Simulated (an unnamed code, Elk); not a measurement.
# Core levels of LuSe

```
Lu Se
1.0
     0.00000    2.79727    2.79727
     2.79727    0.00000    2.79727
     2.79727    2.79727    0.00000
Lu Se
1 1
Direct
  0.00000 0.00000 0.00000
  0.50000 0.50000 0.50000
```

Atoms are numbered in the order listed.

The cell is the one relaxed in the Materials Project (mp-414), not relaxed further here; entries there can be hypothetical.

Method: Elk 11.2.3 with local patches, DFT, PBE, all-electron APW+lo, Dirac cores, scalar-relativistic bands.

Numerical set-up: a Γ-centred 9×9×9 k mesh, Fermi–Dirac smearing of 0.0816 eV, R·Kmax = 8 on the mean sphere radius, lmax = 10, no spin polarisation; the unnamed code's LAPW agrees with Elk's plain run of this crystal in finding no gap (where the two part, Elk's levels and gaps are left out).

Levels are Kohn–Sham eigenvalues in eV below the Fermi level. Cores are solved by the Dirac equation on point nuclei, without Breit or QED terms; the bands are scalar-relativistic. These are initial-state values: measured binding energies are usually larger (except deep s levels of the heaviest atoms), while splittings and shifts carry over better.

Lu1 (sphere radius 2.62 bohr, 68.99 e inside): 1s 63162.0, 2s 10742.2, 2p1/2 10251.8, 2p3/2 9134.2, 3s 2431.8, 3p1/2 2215.1, 3p3/2 1976.74, 3d3/2 1609.46, 3d5/2 1557.42, 4s 481.41, 4p1/2 393.21, 4p3/2 338.97, 4d3/2 194.10, 4d5/2 184.19
Se2 (sphere radius 2.25 bohr, 32.21 e inside): 1s 12497.2, 2s 1602.69, 2p1/2 1437.35, 2p3/2 1395.58, 3s 209.68, 3p1/2 153.14, 3p3/2 147.27

Problem. What are the spin–orbit splittings of the core shells of Lu1?

Solution. 2p 1117.6 eV, 3p 238.4 eV, 3d 52.0 eV, 4p 54.2 eV, 4d 9.9 eV.

Shifts from these values (positive: deeper below the Fermi level) under changes of the run:

```
               change  Lu1 1s (eV)  Lu1 4d5/2 (eV)  Se2 1s (eV)  Se2 3p3/2 (eV)
       functional LDA       -55.09           -0.39       -21.69           -0.52
volume scaled by 0.98        -0.06           -0.06        -0.01            0.00
volume scaled by 1.02        +0.06           +0.05         0.00           -0.01
    functional revPBE        +1.71           +0.06        +0.85           +0.08
```

Wall-clock times with 2 atoms in the input: unnamed code, 19 s, on one thread (processor not recorded). The unnamed code was a development build.
